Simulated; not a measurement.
Starting structure of a cell relaxation (symmetry kept):

```cif
data_structure
_symmetry_space_group_name_H-M 'P6_3/mmc'
_symmetry_Int_Tables_number 194
_cell_length_a 5.8038
_cell_length_b 5.8038
_cell_length_c 7.0394
_cell_angle_alpha 90.000
_cell_angle_beta 90.000
_cell_angle_gamma 120.000
_cell_volume 205.35
loop_
_atom_site_label
_atom_site_type_symbol
_atom_site_symmetry_multiplicity
_atom_site_Wyckoff_symbol
_atom_site_fract_x
_atom_site_fract_y
_atom_site_fract_z
_atom_site_occupancy
Ba1 Ba 2 c 0.33333 0.66667 0.25000 1
Ag1 Ag 2 a 0.00000 0.00000 0.00000 1
Bi1 Bi 2 d 0.33333 0.66667 0.75000 1
```

All numbers below come from DFT PBE, scalar-relativistic, plane waves, PAW.

Plane waves to 420 eV, a k mesh through Γ of 9×9×6 on the computed 6-atom cell and Gaussian smearing (0.10 eV); no spin polarisation.

Problem. What does it relax to?

Solution. The volume goes up by 0.02 Å³/atom to 34.25 Å³/atom, and the energy changes by under 0.1 meV/atom. Final structure:
```xyz
6
Lattice="5.8099 0.0000 0.0000 -2.9050 5.0315 0.0000 0.0000 0.0000 7.0296" Properties=species:S:1:pos:R:3 pbc="T T T"
Ba    0.0000    3.3544    1.7574
Ba    2.9050    1.6772    5.2722
Ag    0.0000    0.0000    0.0000
Ag    0.0000    0.0000    3.5148
Bi    0.0000    3.3544    5.2722
Bi    2.9050    1.6772    1.7574
```

Course of the relaxation (steps run on the plane waves of an earlier cell, and the basis is chosen afresh near the end, so energy and pressure can step there; trial steps that raised the energy were taken back; energies are free energies):

```tsv
step	P (GPa)	V (Å³/atom)
1	0.03	34.22
2	0.01	34.25
3	0.01	34.25
```

Spin–orbit coupling is left out, which can shift energies with elements as heavy as these.

Cost: 1 run of about 1.4 core-minutes, on Arm Neoverse V2 (shared hosts).